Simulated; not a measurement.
# Troubleshooting: Fe

System: Fe, an experimental structure (space group Fm-3m); the cell holds 1 atom. The computed pressure is over 10 GPa in size, so the cell is far from the computed equilibrium volume (the chosen U may not suit it). Source: COD entry 9012713; it may be a high-temperature, high-pressure or metastable form.

All numbers below come from an electronic-structure code, DFT, PBE+U, PAW, plane waves, scalar-relativistic.

```yaml
crystal:
  lattice:
    - [0.0, 1.8395, 1.8395]
    - [1.8395, 0.0, 1.8395]
    - [1.8395, 1.8395, 0.0]
  atoms:
    - { symbol: Fe, position: [0.0, 0.0, 0.0], spin: 4.0 }
magnetization:
  spin_polarized: true
hamiltonian:
  xc: pbe
  pseudopotentials: { kind: paw }
  hubbard: { sites: [{ species: Fe, l: d, u_eff: 5.3 }] }
basis:
  ecutwfc: 420
kpoints:
  mp_grid: { grid: [11, 11, 11] }
scf:
  occupations: { method: gaussian, width: 0.1 }
  lower_state_search: "off"
  algorithm: density_mixing
  max_iter: 50
  mixing: { algorithm: anderson, ndim: 1, beta: 0.9, preconditioner: none }
output:
  forces: true
  stress: true
```

The starting density is a sum of atomic densities.

A static U favours moments and orbital order; the result depends on U and need not be the measured state. With one magnetic atom in the cell its copies can only be parallel; orders in a larger cell may lie lower. Only one magnetic start was run, with no search, so the state need not be the lowest. The U is a test value, not one fitted to this metal, and a U on a metal's d shells tends to overstate moments.

Command:
```sh
dft run input.yaml --threads 2 --pin off --max-ram 5120MiB --backend cpu --events-out ev --progress --plain --runs-dir out
```

Wall time and machine: 2.8 s on 2 threads of AMD EPYC 9R45 96-Core Processor (Zen 5) (shared host), peak memory 0.27 GiB.

| iteration | Harris–Foulkes energy + 4477 (eV) | largest residual (eV) | M (μB) | absolute moment (μB) |
| --- | --- | --- | --- | --- |
| 1 | 0.3975 | 3.49e-01 | 3.36 | 3.42 |
| 2 | 0.0869 | 1.63e+00 | 2.81 | 3.30 |
| 3 | -2.2256 | 7.43e+00 | 3.14 | 3.30 |
| 4 | -10.5807 | 4.16e+01 | 2.39 | 2.42 |
| 5 | -56.5418 | 1.94e+02 | 0.51 | 0.75 |
| 6 | -197.2594 | 3.61e+02 | 2.00 | 2.00 |
| 10 | -522.8001 | 7.72e+02 | 2.00 | 2.00 |
| 13 | -424.5898 | 7.91e+02 | 0.11 | 0.21 |
| 14 | -537.5432 | 7.91e+02 | 2.00 | 2.00 |
| 19 | -425.0436 | 7.91e+02 | 0.11 | 0.21 |
| 23 | -425.0210 | 7.91e+02 | 0.11 | 0.21 |
| 28 | -537.7972 | 7.91e+02 | 2.00 | 2.00 |
| 32 | -537.7970 | 7.91e+02 | 2.00 | 2.00 |
| 37 | -425.0132 | 7.91e+02 | 0.11 | 0.21 |
| 41 | -425.0163 | 7.91e+02 | 0.11 | 0.21 |
| 46 | -537.8068 | 7.91e+02 | 2.00 | 2.00 |
| 47 | -425.0122 | 7.91e+02 | 0.11 | 0.21 |
| 48 | -537.8044 | 7.91e+02 | 2.00 | 2.00 |
| 49 | -425.0160 | 7.91e+02 | 0.11 | 0.21 |
| 50 | -537.8162 | 7.91e+02 | 2.00 | 2.00 |

The run ends with: did not converge after 50 iterations: dr2 = 7.91e2 (threshold 1.00e-7), under the density mixer `anderson` [...]

Q: What is going wrong, and which changes make it converge?

A: The run falls into a cycle of 2 steps and the residual stays around 8e+02 eV: the moment flips between about 0.11 and 2.00 μB, as each step overshoots and the next one undoes it. The setting at fault is “linear mixing, β 0.9, no preconditioner”: with the default settings (MSR1 mixing, preconditioner none) the same cell converges in 10 iterations, spin-polarised, site moments Fe1 3.09 μB, total 3.00 μB per cell, no gap on the k-mesh. The step is too long for the response of this metal; Kerker's filter doesn't cure it, so long-wavelength sloshing isn't the whole cause. Changes that cure it: β lowered to 0.225 (49 iterations); mixing history raised to 8 (13 iterations). Converges, but to another state than the default run: a switch to direct minimisation allowed after 20 iterations, with a limit of 50 (29 iterations, a free energy 923 meV/atom higher, pressure -4.4 GPa against 10.9, moments Fe1 0.01 μB against Fe1 3.09). No help: Kerker preconditioner added (cycles, last residual 2e+02 eV).
